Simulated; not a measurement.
## Structure optimisation: palladium, fcc

Theory: DFT, r2SCAN, plane waves (500 eV) with PAW, scalar-relativistic. (PAW data from PBE, frozen cores regenerated.)

k-point mesh 11×11×8, Fermi-Dirac smearing 0.05 eV, starting moments 0.50, -0.50 μB. Cell and atoms relax.

Starting structure:

```yaml
crystal:
  lattice:
    - [2.7505039575, 0.0, 0.0]
    - [0.0, 2.7505039575, 0.0]
    - [0.0, 0.0, 3.8898]
  atoms:
    - { symbol: Pd, position: [0.0, 0.0, 0.0], spin: 0.5 }
    - { symbol: Pd, position: [0.5, 0.5, 0.5], spin: -0.5 }
hamiltonian:
  xc: r2scan
  pseudopotentials:
    kind: paw
    paw:
      Pd: "pseudopotentials/Pd.paw"
basis:
  ecutwfc: 500
  fft_grid_basis: typed
kpoints:
  mp_grid: { grid: [11, 11, 8], shift: [0, 0, 0] }
magnetization:
  spin_polarized: true
scf:
  occupations: { method: fermi_dirac, width: 0.05 }
relax:
  max_steps: 60
  f_tol: 0.01
  cell: {}
```

Question: What cell does the relaxation end in?

Answer: Fm-3m with a = 3.909 Å; 14.93 Å³ per atom against 14.71 at the start (1.5 %).

Question: How much energy does the relaxation gain?

Answer: 1.9 meV per atom.

Path of the relaxation (the plane waves are chosen anew near the end, which can shift the energy a little):

| step | E − E(final) (meV/atom) | V (Å³/atom) | P (GPa) | max force (eV/Å) |
| --- | --- | --- | --- | --- |
| 0 | 1.91 | 14.714 | 2.84 | 0.000 |
| 1 | 1.78 | 15.100 | -2.03 | 0.000 |
| 2 | 0.42 | 14.937 | -0.07 | 0.000 |
| 3 | 0.40 | 14.931 | 0.00 | 0.000 |
| 4 | 0.00 | 14.931 | 0.02 | 0.000 |

Question: Which magnetic state does it end in?

Answer: non-magnetic.

Run time: the r2SCAN relaxation behind this (2 atoms in its input) took 88 s of wall time on one thread (processor not recorded). The program was a development build.
